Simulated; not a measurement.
Runs of the program on LaTe. It takes space group Fm-3m (No. 225, cubic). Conventional cell: a = 6.436 Å, b = 6.436 Å, c = 6.436 Å, α = 90.00°, β = 90.00°, γ = 90.00°. La (site symmetry m-3m) has 6 Te at 3.22 Å as nearest neighbours. Around Te (site symmetry m-3m) lie 6 La at 3.22 Å.

```csv
task,level,spin,cell,k mesh,points for each segment of the path,gap on the mesh (eV),pressure (GPa),relaxed volume (Å³/atom)
relaxation of cell and atoms,PBEsol,off,relaxed,7 × 7 × 7,-,none,0.0,(a)
band structure,LDA,"SOC, no magnetisation",as given,5 × 5 × 5,14,none,-2.6,-
band structure,PBEsol,off,as given,7 × 7 × 7,14,none,-1.2,-
relaxation of cell and atoms,LDA,off,relaxed,7 × 7 × 7,-,none,0.0,31.94
```

Alike in all rows: potentials or basis built-in PAW; cutoff (eV) 420; smearing fermi-dirac 0.05 eV.

Fill in the values left out.

(a) 32.66.

Caveats: the PAW data sets come from PBE, with cores solved anew for the run's functional, which leaves a small shift of forces and pressure; the plane-wave basis is chosen anew once the cell has moved, so the energies of steps on either side of that aren't comparable (some runs); spin-orbit coupling is left out, which moves the levels of the heavy elements (some runs).

A k mesh can miss the band edges, and rows without SOC leave out spin-orbit coupling on La, Te.

A gap of «none» marks a metal or a gap under the smearing width.

Wall times with 2 atoms in the input: PBEsol band structure, 2.6 s; PBEsol cell relaxation, 4.1 s; LDA cell relaxation, 5.8 s; LDA band structure with spin-orbit coupling, 24 s. They ran on 2 threads of Arm Neoverse V1. Each time covers all that its run computed. The hosts were shared with other jobs. The program was a development build.
